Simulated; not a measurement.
Cell and atoms are relaxed with the symmetry kept. Start:

```xyz
4
Lattice="4.5649 0.0000 0.0000 0.0000 4.5649 0.0000 0.0000 0.0000 6.4655" Properties=species:S:1:pos:R:3 pbc="T T T"
Sn    2.2824    2.2824    3.2327
Te    0.0000    0.0000    3.2327
Te    2.2824    2.2824    0.0000
Pb    0.0000    0.0000    0.0000
```

The calculation used an electronic-structure code, DFT PBE, scalar-relativistic, plane waves, PAW.

Settings: cutoff 420 eV, Γ-centred mesh 8×8×6 on the computed 4-atom cell, Gaussian smearing of 0.01 eV; no spin polarisation.

Task: What does it relax to?

Result: The volume increases by 0.57 Å³/atom to 34.25 Å³/atom, and the energy falls by 1.2 meV/atom. Final structure:
```
CELL_PARAMETERS angstrom
4.59313 0.00000 0.00000
0.00000 4.59313 0.00000
0.00000 0.00000 6.49331
ATOMIC_POSITIONS crystal
Sn 0.50000 0.50000 0.50000
Te 0.00000 0.00000 0.50000
Te 0.50000 0.50000 0.00000
Pb 0.00000 0.00000 0.00000
```

Spin–orbit coupling is left out, which can shift energies with elements as heavy as these.

A run of the PBE cell relaxation behind this (4 atoms in its input) needed 54 s of wall time on one thread of Intel Xeon Platinum 8488C (Sapphire Rapids). The host was shared, so the time is rough. The program was a development build.
